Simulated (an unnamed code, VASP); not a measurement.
# SiRu: VASP beside the unnamed code

```
CELL_PARAMETERS angstrom
2.91612 0.00000 0.00000
0.00000 2.91612 0.00000
0.00000 0.00000 2.91612
ATOMIC_POSITIONS crystal
Ru 0.00000 0.00000 0.00000
Si 0.50000 0.50000 0.50000
```

The cell comes from a database or a generator and needn't be the stable form of this composition.

Alike in both runs: task band structure; functional PBE; k mesh 7 × 7 × 7; occupations fermi-dirac, width 0.05 eV; spin-orbit coupling, no magnetisation.

|  | VASP | unnamed code |
| --- | --- | --- |
| version | VASP 6.6.1 | unnamed code |
| potentials or method | VASP PAW PBE potentials, release 64 (Ru_pv, Si) | unnamed-code PAW |
| plane-wave cutoff (eV) | 520 | 420 |
| valence electrons in the cell | 18 | 20 |

The unnamed code gave:

| Quantity | Value |
| --- | --- |
| gap on the k mesh at the Fermi level (eV) | none |
| pressure (GPa) | 6.7 |

Task: Which values does VASP return?

Result: gap on the k mesh at the Fermi level (eV): none; pressure (GPa): 6.8.

A gap of «none» marks a metal or a gap that the smearing closes. The functional is the same, so the differences come from potentials, cutoffs and numerics. The two sets of potentials don't hold the same shells in valence.

Run times:

- unnamed code: 6.1 s of wall time on 2 threads of an Arm Neoverse V1, started by `dft run input.yaml --threads 2 --pin off --max-ram 5632MiB --backend cpu --events-out ev --progress --plain --runs-dir out`.

Each time is that of a single run on a shared host, so it is rough. A run may also have computed things that aren't shown. The unnamed code was a development build. These times show the scale of the cost.
